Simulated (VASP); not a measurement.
Write the native input for VASP 6.6.1 that does the following.

| Quantity | Value |
| --- | --- |
| Task | core levels |
| Functional | PBEsol |
| Potentials or basis | VASP PAW PBE potentials, release 64 (Si, F) |
| Cutoff | 520 eV |
| k mesh | 5 × 5 × 3 |
| Occupations | gaussian, width 0.02 eV |
| Spin | no spin polarisation |
| Further INCAR settings | ALGO = Fast; EDIFF = 1e-06 |

The structure of SiF4 lies in POSCAR:

```
SiF4
1.0
   -2.7050000000      2.7050000000      2.7050000000
    2.7050000000     -2.7050000000      2.7050000000
    5.4100000000      5.4100000000      0.0000000000
Si F
2 8
Direct
    0.9240857800      0.0007342500      0.9763758400
    0.4240857800      0.5007342500      0.4763758400
    0.1909785500      0.1718164400      0.1779060400
    0.6909785500      0.6718164400      0.6779060400
    0.6749785500      0.9998164400      0.0059060400
    0.1749785500      0.4998164400      0.5059060400
    0.6909785500      0.6718164400      0.3339060400
    0.1909785500      0.1718164400      0.8339060400
    0.0189785500      0.6558164400      0.0059060400
    0.5189785500      0.1558164400      0.5059060400
```

The cell isn't the ideal one: all F atoms moved 0.5 Å in one direction.

The input as run:

INCAR

```
PREC = Accurate
ENCUT = 520
EDIFF = 1E-6
ISMEAR = 0
SIGMA = 0.02
LREAL = F
LASPH = T
NELM = 100
ALGO = Fast
ISIF = 2
LWAVE = F
LCHARG = F
GGA = PS
ICORELEVEL = 1
```

KPOINTS

```
Automatic mesh
0
Gamma
  5 5 3
```

Potentials or basis: VASP PAW PBE potentials, release 64 (Si, F).

Launch:

```console
$ cat potpaw_PBE.64/Si/POTCAR potpaw_PBE.64/F/POTCAR > POTCAR
$ mpirun -np 1 vasp_std > vasp.out
```

Results of the run:

The pressure is 18.9 GPa, the largest force is 47.772 eV/Å and the band gap on the k mesh is 4.52 eV.

Caveat: so large a pressure means that the cell lies far from this level's equilibrium, or that cutoff or potentials fall short; the potentials were made for another functional, which shifts forces and pressure; an odd mesh through Γ misses points on the zone boundary, where band edges often lie.

It took 2.8 min on 1 thread of Intel(R) Xeon(R) Platinum 8259CL CPU @ 2.50GHz (Skylake/Cascade Lake) (shared host), peak memory 0.34 GiB.
